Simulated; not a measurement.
The system is SiC (Moissanite 3C).

```
Si C
1.0
     0.00000    2.17900    2.17900
     2.17900    0.00000    2.17900
     2.17900    2.17900    0.00000
Si C
1 1
Cartesian
  0.0000 0.0000 0.0000
  3.2685 3.2685 3.2685
```

```yaml
Program: an electronic-structure code
Task: relaxation of cell and atoms
Functional: RPBE
Potentials_or_basis: all-electron LAPW, scalar-relativistic
Basis_error_allowed: 0.001 eV/atom
k_mesh: 10 × 10 × 10
Occupations: fermi-dirac, width 0.05 eV
Spin: no spin polarisation
```

At the start: volume 10.35 Å³/atom.

Where does the relaxation end?

Over 5 steps the energy falls by 6.3 meV/atom and the volume is 10.66 Å³/atom (+3.0 %); space group F-43m (No. 216, to 0.05 Å).

Step by step:
```tsv
step	energy change (eV)	largest force (eV/Å)	volume (Å³)
1	0.0000	0.0000	20.69
2	-0.0097	0.0000	21.02
3	-0.0125	0.0000	21.31
4	-0.0126	0.0000	21.32
5	-0.0126	0.0000	21.32
```

Final structure:
```cif
data_structure
_symmetry_space_group_name_H-M 'P 1'
_symmetry_Int_Tables_number 1
_cell_length_a 3.1126
_cell_length_b 3.1126
_cell_length_c 3.1126
_cell_angle_alpha 60.000
_cell_angle_beta 60.000
_cell_angle_gamma 60.000
_cell_volume 21.32
loop_
_atom_site_label
_atom_site_type_symbol
_atom_site_fract_x
_atom_site_fract_y
_atom_site_fract_z
_atom_site_occupancy
Si1 Si 0.00000 0.00000 0.00000 1
C1 C 0.75000 0.75000 0.75000 1
```

Time and hardware: the RPBE cell relaxation behind this (2 atoms in its input) took 21 s of wall time on one thread of Arm Neoverse V1, with a peak memory of 0.26 GiB. The command was `dft run input.yaml --threads 1 --pin off --max-ram 3072MiB --backend cpu --events-out ev --progress --plain --runs-dir out`. The host was shared, so the time is rough. The program was a development build.
